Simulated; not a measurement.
# Ge (Fd-3m): a series of runs, part 2 of 2

**5. Band structure, PBEsol**

File input.yaml:

```yaml
crystal:
  lattice:
    - [0.0, 2.82891, 2.82891]
    - [2.82891, 0.0, 2.82891]
    - [2.82891, 2.82891, 0.0]
  atoms:
    - { symbol: Ge, position: [0.75, 0.75, 0.75] }
    - { symbol: Ge, position: [0.5, 0.5, 0.5] }
hamiltonian:
  xc: pbesol
  pseudopotentials: { kind: paw }
kpoints:
  mp_grid: { grid: [8, 8, 8] }
  band_path:
    path:
      - [[0.0, 0.0, 0.0], [0.5, 0.0, 0.5], [0.5, 0.25, 0.75], [0.375, 0.375, 0.75], [0.0, 0.0, 0.0], [0.5, 0.5, 0.5], [0.625, 0.25, 0.625], [0.5, 0.25, 0.75], [0.5, 0.5, 0.5], [0.375, 0.375, 0.75]]
      - [[0.625, 0.25, 0.625], [0.5, 0.0, 0.5]]
    npoints: 14
scf:
  occupations: { method: fermi_dirac, width: 0.05 }
  n_extra_bands: 6
output:
  forces: true
  stress: true
  eigenvalues: true
  fatbands: false
```

Potentials or basis: built-in PAW.

Started as:

```console
dft run input.yaml --threads 2 --pin off --max-ram 5632MiB --backend cpu --events-out ev --progress --plain --runs-dir out
```

What it wrote:

```text
Warning: RAYON_NUM_THREADS=2 ignored (pool sized by the plan → 2); use --threads N
scf.n_extra_bands = 6 over 14 filled bands (N_el = 28.0): the run solves 20 bands
Engine: dft, x86_64-unknown-linux-gnu
Pseudopotentials: kind: paw
Pseudopotential: Ge, paw, valence charge 14, recommended cutoff 420 eV (normal), Ge.paw
Functional definition: PBEsol
  exchange = pbesol_x
  correlation = pbesol_c
Crystal: 2 atoms, lattice volume = 45.278 Å³
Basis set: ecut = 420 eV, 893 PW (Γ), exchange–correlation on 54×54×54 points (8 copies of the dense FFT grid, shifted against one another)
Bands: 20, of which v1, the nominal top of the filled ones, is band 14 counted from 1 (13 counted from 0)
Symmetry: 48 space group operations
Space group: Fd-3m (ITA 227), of the structure as read, at distance tolerance 3.6e-5 Å
k-points: 29 of 512
Non-local potential: Ge, projectors of the file, l = 0: 2, l = 1: 2, l = 2: 3, l = 3: 1
PAW form: soft (Blöchl's): semilocal exchange-correlation on the pseudo side does not see the compensation charge
PAW frozen core: Ge, regenerated for the run's functional, and the local potential with it (the file was generated under x = pbe(κ = 0.804, μ = 0.2195149727645171), c = pbe(β = 0.06672455060314922))
PAW one-centre angular grid: Ge, 590 points (default); XC on 64 Gauss nodes
Initial density: superposition of atomic densities (neutral atoms: chi_scale 0, normalization atom), corrected by the library's trained network
Initial wavefunctions: pseudopotential atomic-orbital guess
Functional: x = pbesol(κ = 0.804, μ = 0.12345679012345678), c = pbesol(β = 0.046)
SCF iter   1: F=—  HF=-8506.983252 eV  |F-HF|=—  |Δ(HF+E_count)|=         —  Δρ=2.36e-3  dr2=3.06e-3  ethr=1.77e-3  ⟨swp⟩=6.0  Hψ=2778  notcnv=0  defer=2
preconditioner: auto → Kerker (q_TF=auto, 2.518 Å⁻¹)  [metal: Δε(μ)=0.113 eV  Ē_g=25.092 eV  σ=0.050 eV  W_gap=0.46  n_scr=14 (ndim 8)  ℏωp=29.2 eV  f_vac=0.074  D(μ)=0.12/eV (n_scr^D=0)]
[... 17 lines left out ...]
  E_band       = -302.388227
  E_kinetic    = 223.284350
  E_local      = -4944.371265  (includes V_loc(G=0)·N_el)
  E_nonlocal   = 840.447868
  E_hartree    = 2167.336614
  E_xc         = -150.021065
  E_vxc        = -129.578177  (∫ρ·V_xc dr)
  E_paw        = -3958.359496  (= ΣΔE_a)
  E_vpaw       = -626.837066  (= ΣTr[D̂ρ^β])
  E_aug_tail   = 0.000703  (compensation charges beyond the density's cutoff)
  E_ewald      = -2687.134708
  E_core_change = 1.835872  (= ΣΔE_core)
  E_smearing   = -0.000932  (= −TS)
  E_closure    = -0.000000  (closes the sum)
  Σ components = -8506.982059   (vs F -8506.982059, Δ=0.00e0)
--- Forces (eV/Å), atoms counted from 1 ---
  atom   1  Ge     0.00000000     0.00000000     0.00000000
  atom   2  Ge     0.00000000     0.00000000    -0.00000000
  max |Σ_I F_I| component: 3.70e-17 eV/Å
--- Stress (GPa, compression-positive) ---
        0.648345      -0.000000      -0.000000
        0.000000       0.648345      -0.000000
        0.000000      -0.000000       0.648345
  P = ⅓ Tr σ = 0.6483 GPa (6.483 kbar)
--- Band table (eV; the first three rows and the last of 29) ---
  k-point 0: bands = ["-16.3676", "-16.3676", "-16.3676", "-16.3314", "-16.3314", "-16.1197", "-16.1197", "-16.1197", "-16.1066", "-16.1066", "-4.3521", "8.4258", "8.4433", "8.4433", "8.4433", "10.9686", "10.9686", "10.9686", "14.6653", "17.8720"]
  k-point 1: bands = ["-16.3757", "-16.3757", "-16.3651", "-16.3200", "-16.3200", "-16.1319", "-16.1319", "-16.1227", "-16.0963", "-16.0963", "-4.1614", "6.0692", "8.1061", "8.1061", "9.4387", "11.4185", "11.4185", "11.8877", "15.6208", "16.9471"]
  k-point 2: bands = ["-16.3858", "-16.3858", "-16.3589", "-16.3028", "-16.3028", "-16.1457", "-16.1457", "-16.1300", "-16.0860", "-16.0860", "-3.6078", "3.7053", "7.5574", "7.5574", "9.0556", "12.0460", "12.0460", "14.0104", "16.2929", "16.6954"]
  k-point 28: bands = ["-16.4154", "-16.4154", "-16.2732", "-16.2732", "-16.2241", "-16.2241", "-16.1919", "-16.1919", "-16.0529", "-16.0529", "-0.3579", "-0.3579", "4.5059", "4.5059", "12.7236", "12.7236", "13.0754", "13.0754", "19.4069", "19.4069"]
```

Wall time 5.9 s (2 threads of Intel Xeon at 2.50GHz (Skylake/Cascade Lake), shared host); peak memory 0.34 GiB.

Results:

```yaml
Free_energy: -8506.9821 eV
Pressure: 0.6 GPa
Band_gap_on_the_k_mesh: none (metal or under the smearing width)
```

Levels at the corners of the path, in eV from the Fermi level:
```tsv
point	band 11	band 12	band 13	band 14	band 15	band 16	band 17	band 18
Γ	-12.81	-0.04	-0.02	-0.02	-0.02	2.51	2.51	2.51
X	-8.92	-8.92	-3.11	-3.11	0.64	0.64	9.46	9.46
W	-8.82	-8.82	-3.96	-3.96	4.26	4.26	4.61	4.61
K	-9.39	-8.33	-4.39	-2.66	1.06	4.00	7.14	7.33
Γ	-12.81	-0.04	-0.02	-0.02	-0.02	2.51	2.51	2.51
L	-10.72	-7.64	-1.43	-1.43	0.10	3.68	3.68	6.94
U	-9.39	-8.33	-4.39	-2.66	1.06	4.00	7.14	7.33
W	-8.82	-8.82	-3.96	-3.96	4.26	4.26	4.61	4.61
L	-10.72	-7.64	-1.43	-1.43	0.10	3.68	3.68	6.94
K	-9.39	-8.33	-4.39	-2.66	1.06	4.00	7.14	7.33
U	-9.39	-8.33	-4.39	-2.66	1.06	4.00	7.14	7.33
X	-8.92	-8.92	-3.11	-3.11	0.64	0.64	9.46	9.46
```

Caveat: the PAW data sets come from PBE, with cores solved anew for the run's functional, which leaves a small shift of forces and pressure; this crystal is a semiconductor, whose small gap the functional closes, so the metal is an error of the method.

**6. Summary**

| task | level | spin | k mesh | q mesh | points for each segment of the path | atoms under strain | gap on the mesh (eV) | pressure (GPa) |
| --- | --- | --- | --- | --- | --- | --- | --- | --- |
| phonons | LDA | off | 6 × 6 × 6 | 2 × 2 × 2 | 8 | - | none | - |
| elastic constants | LDA | off | 6 × 6 × 6 | - | - | relaxed | none | -1.2 |
| band structure | LDA | SOC, no magnetisation | 6 × 6 × 6 | - | 14 | - | none | -1.2 |
| band structure | PBEsol | off | 8 × 8 × 8 | - | 14 | - | none | 0.6 |

Alike in all rows: potentials or basis built-in PAW; cell as given; cutoff (eV) 420; smearing fermi-dirac 0.05 eV.

Every run on the cell as given and a fine mesh finds a metal. The pressure there spans -1.2 GPa (LDA) to 0.6 GPa (PBEsol); a positive pressure means that this level wants a larger cell, a negative one a smaller.

Caveats: the PAW data sets come from PBE, with cores solved anew for the run's functional, which leaves a small shift of forces and pressure; this crystal is a semiconductor, whose small gap the functional closes, so the metal is an error of the method; elastic constants of metals need much finer meshes, so these are rough (some runs).

Absolute energies hang on the potentials; compare differences alone.

**7. How close it comes**

Step 2. Measured gap of Ge: 0.666 eV (indirect; 293 K; “Electronic and optical properties of SixGe1-x-ySny alloys lattice-matched to Ge”, 2021, arxiv:2109.02782). This calculation gives 0.00 eV (-0.67 eV). 3 values of this kind are on record (0.666 to 0.807 eV); this one was drawn at random among those near their median. Spin-orbit coupling on Ge is left out. The value is that of LDA on a finite k mesh, which can miss the band edges, without temperature or zero-point motion. Semilocal functionals fall short of measured gaps as a rule.

Step 3. Measured gap of Ge: 0.807 eV (direct; 300 K; “Electronic and optical properties of SixGe1-x-ySny alloys lattice-matched to Ge”, 2021, arxiv:2109.02782). This calculation gives 0.00 eV (-0.81 eV). 3 values of this kind are on record (0.666 to 0.807 eV); this one was drawn at random among those near their median. Spin-orbit coupling on Ge is left out. The value is that of LDA on a finite k mesh, which can miss the band edges, without temperature or zero-point motion. Semilocal functionals fall short of measured gaps as a rule.

Step 4. Measured gap of Ge: 0.666 eV (indirect; 293 K; “Electronic and optical properties of SixGe1-x-ySny alloys lattice-matched to Ge”, 2021, arxiv:2109.02782). This calculation gives 0.00 eV (-0.67 eV). 3 values of this kind are on record (0.666 to 0.807 eV); this one was drawn at random among those near their median. The value is that of LDA on a finite k mesh, which can miss the band edges, without temperature or zero-point motion. Semilocal functionals fall short of measured gaps as a rule.

Step 5. Measured gap of Ge: 0.666 eV (indirect; 293 K; “Electronic and optical properties of SixGe1-x-ySny alloys lattice-matched to Ge”, 2021, arxiv:2109.02782). This calculation gives 0.00 eV (-0.67 eV). 3 values of this kind are on record (0.666 to 0.807 eV); this one was drawn at random among those near their median. Spin-orbit coupling on Ge is left out. The value is that of PBEsol on a finite k mesh, which can miss the band edges, without temperature or zero-point motion. Semilocal functionals fall short of measured gaps as a rule.
